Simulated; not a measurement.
**Ni3Sn under pressure: fit and missing row**

Ni3Sn, Fm-3m, a = 5.847 Å. The structure is a COD entry; whether it is the stable form wasn't checked. The program: PBEsol, PAW, 420 eV, Γ-centred 12×12×12 mesh on 4 atoms, Gaussian smearing 0.10 eV; no spin polarisation. Cell and atoms are relaxed at each pressure, and no other structure is tried, so the rows at high pressure may lie past a change of phase.

```tsv
V (Å³/atom)	P (GPa)
10.241	60.05
11.081	30.00
11.669	15.06
12.014	8.03
?	3.00
12.491	0.00
12.699	-2.99
```

Question: Take V0 = 12.491 Å³/atom, fit the third-order Birch–Murnaghan form to the other rows, and predict the missing volume.

Answer: With the Eulerian strain f = ½[(V0/V)^(2/3) − 1] and y = P/[3f(1 + 2f)^(5/2)], the form is the line y = B0 + 1.5 B0 (B0′ − 4) f. Rows (f, y): 0.07079, 203.1; 0.04156, 197.1; 0.02321, 193.1; 0.01315, 190.8; -0.00547, 187.3. Means f = 0.02865, y = 194.28; Σ(Δf)² = 0.003376, ΣΔfΔy = 0.7066; the slope is their ratio. y = 188.3 + 209.3 f GPa, so B0 = 188.3 GPa and B0′ = 4 + 2 × (209.3)/(3 × 188.3) = 4.74. P = 3.00 GPa is met at f = 0.00515 (y = 189.38), so V = V0 (1 + 2f)^(−3/2) = 12.301 Å³/atom. The run gave 12.300 Å³/atom, so the fit is 0.001 Å³/atom too high, a small miss on the scale of the series.

The mesh isn't the same in all rows (12×12×12, 14×14×14).

Run times: 7 of the runs behind this (inputs of 4 atoms) took 24 to 70 s of wall time each (median 31 s), on one thread of Arm Neoverse N1 or Arm Neoverse V1. For example: PBEsol cell relaxation, 70 s. Launch command: `dft run input.yaml --threads 1 --pin off --max-ram 2560MiB --backend cpu --events-out ev --progress --plain --runs-dir out`. The hosts were shared with other jobs. The program was a development build.
